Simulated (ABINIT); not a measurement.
# CaSi2 (P-3m1) in ABINIT: a series of runs

One crystal, CaSi2, is run at these levels: PBE, LDA; tasks: equation of state, band structure.

Program: ABINIT 10.8.3 (patched build). These are calculated values, not measurements. Logs are shortened: lines on timing, memory, paths and dates and some standing lists are left out, and cuts for length are marked. The log counts tension as positive stress, the text compression.

**1. The crystal as given**

It takes space group P-3m1 (No. 164, trigonal). The conventional cell has a = 3.850 Å, b = 3.850 Å, c = 5.200 Å, α = 90.00°, β = 90.00°, γ = 120.00°. Around Ca (site symmetry -3m) lie 6 Si at 3.04 Å. Si (site symmetry 3m) has 3 Si at 2.45 Å as nearest neighbours.

Measurements of this composition are mostly on another form, of space group No. 166.

**2. Equation of state, PBE**

run.abi

```
# Datasets: one volume each
ndtset 7
getwfk -1
scalecart1 3*0.9795861087
scalecart2 3*0.9864848297
scalecart3 3*0.9932883884
scalecart4 3*1.0000000000
scalecart5 3*1.0066227096
scalecart6 3*1.0131594038
scalecart7 3*1.0196128224

# Pseudopotentials
pp_dirpath "./"
pseudos "Ca.GGA_PBE-JTH.xml, Si.GGA_PBE-JTH.xml"

# Structure
acell 3*1.0 Angstrom
rprim
     3.8500000000     0.0000000000     0.0000000000
    -1.9250000000     3.3341978046     0.0000000000
     0.0000000000     0.0000000000     5.2000000000
ntypat 2
znucl 20 14
natom 3
typat 1 2 2
xred
     0.0000000000     0.0000000000     0.0000000000
     0.6666666667     0.3333333333     0.6000000000
     0.3333333333     0.6666666667     0.4000000000

# Plane-wave basis
ecut 517.016339 eV
pawecutdg 38.0

# k points
kptopt 1
ngkpt 8 8 5
nshiftk 1
shiftk 0.0 0.0 0.0

# Exchange and correlation
ixc 11

# Bands and occupations
nband 13
occopt 3
tsmear 0.05 eV

# SCF cycle
nstep 100
tolvrs 1.0e-9

# Output
iomode 3
prtwf 1
prtden 0
prteig 0
prtebands 0
enunit 1
```

Potentials or basis: JTH PAW PBE v2.0.

On the command line:

```sh
abinit run.abi > log 2>&1
```

run.abo:

```text
.Version 10.8.3 of ABINIT
 DATASET    1 : space group P-3 m 1 (#164); Bravais hP (primitive hexag.)
================================================================================
 Values of the parameters that define the memory need for DATASET  1.
     intxc =       0    ionmov =       0      iscf =      17    lmnmax =      18
     lnmax =       6     mgfft =      40  mpssoang =       3    mqgrid =    3001
     natom =       3  nloc_mem =       2    nspden =       1   nspinor =       1
    nsppol =       1      nsym =      12    n1xccc =       1    ntypat =       2
    occopt =       3   xclevel =       2
       mpw =        1693          nfft =       36000          nkpt =          40
 PAW method is used; the additional fine FFT grid is defined by:
   mgfftf=        54    nfftf =     86400
================================================================================
================================================================================
[... 71 lines left out ...]
 DATASET    7 : space group P-3 m 1 (#164); Bravais hP (primitive hexag.)
================================================================================
 Values of the parameters that define the memory need for DATASET  7.
     intxc =       0    ionmov =       0      iscf =      17    lmnmax =      18
     lnmax =       6     mgfft =      40  mpssoang =       3    mqgrid =    3001
     natom =       3  nloc_mem =       2    nspden =       1   nspinor =       1
    nsppol =       1      nsym =      12    n1xccc =       1    ntypat =       2
    occopt =       3   xclevel =       2
       mpw =        1901          nfft =       36000          nkpt =          40
 PAW method is used; the additional fine FFT grid is defined by:
   mgfftf=        60    nfftf =    121500
================================================================================
================================================================================

--------------------------------------------------------------------------------
------------- Echo of variables that govern the present computation ------------
--------------------------------------------------------------------------------
 -outvars: echo values of preprocessed input variables --------
            acell      1.8897261259E+00  1.8897261259E+00  1.8897261259E+00 Bohr
              amu      4.00780000E+01  2.80855000E+01
             ecut      1.90000000E+01 Hartree
           enunit           1
           getwfk          -1
              ixc          11
           jdtset        1    2    3    4    5    6    7
         kptrlatt        8    0    0      0    8    0      0    0    5
          kptrlen1     4.81298860E+01
          kptrlen2     4.84688400E+01
          kptrlen3     4.88031185E+01
          kptrlen4     4.91328793E+01
          kptrlen5     4.94582721E+01
          kptrlen6     4.97794387E+01
          kptrlen7     5.00965137E+01
            natom           3
            nband          13
           ndtset           7
            ngfft          30      30      40
          ngfftdg1         40      40      54
          ngfftdg2         40      40      54
          ngfftdg3         45      45      60
          ngfftdg4         45      45      60
          ngfftdg5         45      45      60
          ngfftdg6         45      45      60
          ngfftdg7         45      45      60
             nkpt          40
            nstep         100
             nsym          12
           ntypat           2
           occopt           3
        pawecutdg      3.80000000E+01 Hartree
         pawxcdev           0
           prtden           0
        prtebands           0
           prteig           0
            rprim1     3.7714065185E+00  0.0000000000E+00  0.0000000000E+00
                      -1.8857032592E+00  3.2661338530E+00  0.0000000000E+00
                       0.0000000000E+00  0.0000000000E+00  5.0938477652E+00
            rprim2     3.7979665943E+00  0.0000000000E+00  0.0000000000E+00
                      -1.8989832972E+00  3.2891355535E+00  0.0000000000E+00
                       0.0000000000E+00  0.0000000000E+00  5.1297211144E+00
            rprim3     3.8241602953E+00  0.0000000000E+00  0.0000000000E+00
                      -1.9120801477E+00  3.3118199639E+00  0.0000000000E+00
                       0.0000000000E+00  0.0000000000E+00  5.1650996197E+00
            rprim4     3.8500000000E+00  0.0000000000E+00  0.0000000000E+00
                      -1.9250000000E+00  3.3341978046E+00  0.0000000000E+00
                       0.0000000000E+00  0.0000000000E+00  5.2000000000E+00
            rprim5     3.8754974320E+00  0.0000000000E+00  0.0000000000E+00
                      -1.9377487160E+00  3.3562792284E+00  0.0000000000E+00
                       0.0000000000E+00  0.0000000000E+00  5.2344380899E+00
            rprim6     3.9006637046E+00  0.0000000000E+00  0.0000000000E+00
                      -1.9503318523E+00  3.3780738599E+00  0.0000000000E+00
                       0.0000000000E+00  0.0000000000E+00  5.2684288998E+00
            rprim7     3.9255093662E+00  0.0000000000E+00  0.0000000000E+00
                      -1.9627546831E+00  3.3995908340E+00  0.0000000000E+00
                       0.0000000000E+00  0.0000000000E+00  5.3019866765E+00
          spgroup         164
           tolvrs      1.00000000E-09
           tsmear      1.83746611E-03 Hartree
            typat      1  2  2
           useylm           1
           xangst1     0.0000000000E+00  0.0000000000E+00  0.0000000000E+00
                       1.8857032592E+00  1.0887112843E+00  3.0563086591E+00
                      -6.7080997231E-16  2.1774225687E+00  2.0375391061E+00
           xangst2     0.0000000000E+00  0.0000000000E+00  0.0000000000E+00
                       1.8989832972E+00  1.0963785178E+00  3.0778326687E+00
                       3.8046644248E-17  2.1927570356E+00  2.0518884458E+00
           xangst3     0.0000000000E+00  0.0000000000E+00  0.0000000000E+00
                       1.9120801477E+00  1.1039399880E+00  3.0990597718E+00
                      -1.1619787779E-16  2.2078799760E+00  2.0660398479E+00
           xangst4     0.0000000000E+00  0.0000000000E+00  0.0000000000E+00
                       1.9250000000E+00  1.1113992682E+00  3.1200000000E+00
                      -3.5473261768E-17  2.2227985364E+00  2.0800000000E+00
           xangst5     0.0000000000E+00  0.0000000000E+00  0.0000000000E+00
                       1.9377487160E+00  1.1187597428E+00  3.1406628540E+00
                      -4.6338092352E-16  2.2375194856E+00  2.0937752360E+00
           xangst6     0.0000000000E+00  0.0000000000E+00  0.0000000000E+00
                       1.9503318523E+00  1.1260246200E+00  3.1610573399E+00
[... 10 lines left out ...]
            xcart3     0.0000000000E+00  0.0000000000E+00  0.0000000000E+00
                       3.6133078099E+00  2.0861442367E+00  5.8563742165E+00
                      -2.1958216544E-16  4.1722884734E+00  3.9042494777E+00
            xcart4     0.0000000000E+00  0.0000000000E+00  0.0000000000E+00
                       3.6377227924E+00  2.1002402334E+00  5.8959455128E+00
                      -6.7034749534E-17  4.2004804669E+00  3.9306303419E+00
            xcart5     0.0000000000E+00  0.0000000000E+00  0.0000000000E+00
                       3.6618143740E+00  2.1141495146E+00  5.9349926478E+00
                      -8.7566303742E-16  4.2282990292E+00  3.9566617652E+00
            xcart6     0.0000000000E+00  0.0000000000E+00  0.0000000000E+00
                       3.6855930555E+00  2.1278781427E+00  5.9735326406E+00
                       8.9852765138E-17  4.2557562855E+00  3.9823550937E+00
            xcart7     0.0000000000E+00  0.0000000000E+00  0.0000000000E+00
                       3.7090688034E+00  2.1414318721E+00  6.0115816451E+00
                       1.5879635372E-16  4.2828637443E+00  4.0077210967E+00
             xred      0.0000000000E+00  0.0000000000E+00  0.0000000000E+00
                       6.6666666667E-01  3.3333333333E-01  6.0000000000E-01
                       3.3333333333E-01  6.6666666667E-01  4.0000000000E-01
            znucl       20.00000   14.00000

================================================================================

 chkinp: Checking input parameters for consistency, jdtset=   1.

 chkinp: Checking input parameters for consistency, jdtset=   2.
[... 40 lines left out ...]
 getcut: wavevector=  0.0000  0.0000  0.0000  ngfft=  40  40  54
         ecut(hartree)=     38.000   => boxcut(ratio)=   2.02159

--- Pseudopotential description ------------------------------------------------
- pspini: atom type   1  psp file is ./Ca.GGA_PBE-JTH.xml
 Pseudopotential format is: paw10
 basis_size (lnmax)=  6 (lmn_size= 18), orbitals=   0   0   1   1   2   2
 Spheres core radius: rc_sph= 1.91415326
 Shapefunction is SIN type: shapef(r)=[sin(pi*r/rshp)/(pi*r/rshp)]**2
 Radius for shape functions =  1.70813664
 Compensation charge density is not taken into account in XC energy/potential

- pspini: atom type   2  psp file is ./Si.GGA_PBE-JTH.xml
 Pseudopotential format is: paw10
 basis_size (lnmax)=  4 (lmn_size=  8), orbitals=   0   0   1   1
 Spheres core radius: rc_sph= 1.90944987
 Shapefunction is BESSEL type: shapef(r,l)=aa(1,l)*jl(q(1,l)*r)+aa(2,l)*jl(q(2,l)*r)
 Radius for shape functions =  1.60149249
 Compensation charge density is not taken into account in XC energy/potential

   4.62407592E+02                                ecore*ucvol(ha*bohr**3)
--------------------------------------------------------------------------------

[... 1292 lines left out ...]
-Cartesian components of stress tensor (GPa)         [Pressure= -4.3475E+00 GPa]
- sigma(1 1)=  3.43464115E+00  sigma(3 2)=  0.00000000E+00
- sigma(2 2)=  3.43464114E+00  sigma(3 1)=  0.00000000E+00
- sigma(3 3)=  6.17315086E+00  sigma(2 1)=  0.00000000E+00

== END DATASET(S) ==============================================================
================================================================================

 -outvars: echo values of variables after computation  --------
            acell      1.8897261259E+00  1.8897261259E+00  1.8897261259E+00 Bohr
           etotal1    -4.5053993092E+01
           etotal2    -4.5054634465E+01
           etotal3    -4.5054829608E+01
           etotal4    -4.5054632759E+01
           etotal5    -4.5054077123E+01
           etotal6    -4.5053199149E+01
           etotal7    -4.5052029196E+01
            fcart1    -0.0000000000E+00  7.2710149690E-29 -0.0000000000E+00
                      -7.5562604094E-29 -5.8168119752E-29 -1.5394953848E-02
                       7.5562604094E-29 -1.4542029938E-29  1.5394953848E-02
            fcart2    -0.0000000000E+00 -0.0000000000E+00 -0.0000000000E+00
                       1.5006835398E-28  2.5992601369E-28 -1.5877962658E-02
                      -1.5006835398E-28 -2.5992601369E-28  1.5877962658E-02
            fcart3    -0.0000000000E+00  1.1473139673E-28 -0.0000000000E+00
                       7.4520228135E-29  3.2985276560E-28 -1.6321127869E-02
                      -7.4520228135E-29 -4.4458416233E-28  1.6321127869E-02
            fcart4    -0.0000000000E+00  1.1396136416E-28 -0.0000000000E+00
[... 52 lines left out ...]
           xangst3     0.0000000000E+00  0.0000000000E+00  0.0000000000E+00
                       1.9120801477E+00  1.1039399880E+00  3.0990597718E+00
                      -1.1619787779E-16  2.2078799760E+00  2.0660398479E+00
           xangst4     0.0000000000E+00  0.0000000000E+00  0.0000000000E+00
                       1.9250000000E+00  1.1113992682E+00  3.1200000000E+00
                      -3.5473261768E-17  2.2227985364E+00  2.0800000000E+00
           xangst5     0.0000000000E+00  0.0000000000E+00  0.0000000000E+00
                       1.9377487160E+00  1.1187597428E+00  3.1406628540E+00
                      -4.6338092352E-16  2.2375194856E+00  2.0937752360E+00
           xangst6     0.0000000000E+00  0.0000000000E+00  0.0000000000E+00
                       1.9503318523E+00  1.1260246200E+00  3.1610573399E+00
                       4.7548035615E-17  2.2520492399E+00  2.1073715599E+00
           xangst7     0.0000000000E+00  0.0000000000E+00  0.0000000000E+00
                       1.9627546831E+00  1.1331969447E+00  3.1811920059E+00
                       8.4031411504E-17  2.2663938893E+00  2.1207946706E+00
             xred      0.0000000000E+00  0.0000000000E+00  0.0000000000E+00
                       6.6666666667E-01  3.3333333333E-01  6.0000000000E-01
                       3.3333333333E-01  6.6666666667E-01  4.0000000000E-01
 Calculation completed.
```

It took 3.2 min on 1 thread of Arm Neoverse V2, shared host; peak memory 0.17 GiB.

Results:

| Quantity | Value |
| --- | --- |
| Equilibrium volume | 21.80 Å³/atom |
| Bulk modulus at fixed shape and positions | 64 GPa |
| Pressure derivative of the bulk modulus | 4.1 |

Energy against volume, from the lowest point:
```csv
volume (Å³/atom),energy (meV/atom)
20.915,7.59
21.360,1.77
21.805,0.00
22.250,1.79
22.695,6.83
23.140,14.79
23.585,25.40
```

Caveat: pressures at fixed basis lie under the slope of the energies; the cell was scaled at fixed shape and fractional positions, which overstates the stiffness of a crystal with free parameters, most of all of layers and chains.

[end of part 1 of 2]
